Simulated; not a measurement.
CoPd under changes of volume

One of the cells (13.473 Å³/atom); the others are scaled copies at fixed shape and fractional positions:

```xyz
2
Lattice="1.3459 0.7771 4.2939 -1.3459 0.7771 4.2939 0.0000 -1.5541 4.2939" Properties=species:S:1:pos:R:3 pbc="T T T"
Pd    0.0000    0.0000    6.4409
Co    0.0000    0.0000    0.0000
```

The cell comes from a database or a generator and needn't be the stable form of this composition.

* Program: an electronic-structure code
* Functional: PBEsol
* Potentials or basis: built-in PAW
* Cutoff: 420 eV (not typed: the program's choice for these potentials)
* k mesh: 11 × 11 × 11
* Occupations: fermi-dirac, width 0.05 eV
* Spin: collinear spin, ferromagnetic start
* Starting moments: [0.0, 2.0] μB

```csv
volume (Å³/atom),energy over the lowest point (meV/atom),pressure (GPa),moment (μB per cell)
12.665,0.00,1.8,2.16
12.934,0.93,-2.7,2.17
13.203,8.91,-6.6,2.18
13.473,23.09,-10.1,2.19
13.742,42.74,-13.1,2.19
14.012,67.19,-15.8,2.19
14.281,?,?,?
```

Q: What does the run at 14.281 Å³/atom give?

A: Energy over the lowest point 95.83 meV/atom; pressure -18.1 GPa; moment 2.20 μB per cell.

Worked out: A Birch-Murnaghan fit of order 3 (a polynomial in V^(-2/3)) to the other rows has its minimum at 12.76 Å³/atom with B0 = V·E''(V) = 215 GPa and B' = 5.1 at fixed shape and positions, which overstates the stiffness. It gives 95.77 meV/atom at 14.281 Å³/atom, against the run's 95.83, and -dE/dV = -18.2 GPa, against -18.1. A straight line through the other rows of the moment, of slope 0.0233 μB per Å³/atom, extrapolates to 2.20 μB, against the run's 2.20.

Energies are extrapolated to zero smearing.

Caveats: the PAW data sets come from PBE, with cores solved anew for the run's functional, which leaves a small shift of forces and pressure.

Cost: 7 timed runs behind this (PBEsol single point; inputs of 2 atoms) took 13 to 18 s of wall time each (median 16 s), on one thread of Intel Xeon at 2.3 GHz. Launch command: `dft run input.yaml --threads 1 --pin off --max-ram 3584MiB --backend cpu --events-out ev --progress --plain --runs-dir out`. The hosts were shared, and the program was a development build.
